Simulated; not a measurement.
**RbAu: the effect of functional**

The system is RbAu.

```
Au Rb
1.0
     4.12514    0.00000    0.00000
     0.00000    4.12514    0.00000
     0.00000    0.00000    4.12514
Au Rb
1 1
Direct
  0.00000 0.00000 0.00000
  0.50000 0.50000 0.50000
```

The cell isn't the ideal one: volume scaled by 1.02.

Alike in all runs:

```yaml
Program: an electronic-structure code
Task: single point
Potentials_or_basis: all-electron LAPW, scalar-relativistic
Cutoff: 129 eV (chosen from the basis error)
Basis_error_allowed: 0.001 eV/atom
k_mesh: 7 × 7 × 7
Occupations: fermi-dirac, width 0.05 eV
Spin: no spin polarisation
```

**Question.** One run gave: gap on the mesh 1.04 eV; pressure -2.5 GPa. Which functional did it use?
A. PBEsol
B. r2SCAN
C. LDA

**Answer.** C.

```tsv
functional	gap on the mesh (eV)	pressure (GPa)
LDA	1.04	-2.5
PBEsol	1.06	-1.0
r2SCAN	1.38	-0.3
```

Caveats: spin-orbit coupling is left out, which moves the levels of the heavy elements; an odd mesh through Γ misses points on the zone boundary, where band edges often lie.

Wall time of the runs with 2 atoms in the input: PBEsol single point, 5.9 s; LDA single point, 8.3 s; r2SCAN single point, 9.7 s. They ran on one thread of Intel Xeon at 2.7 GHz. This isn't a like-for-like benchmark. The hosts were shared, so the times are rough. The program was a development build.
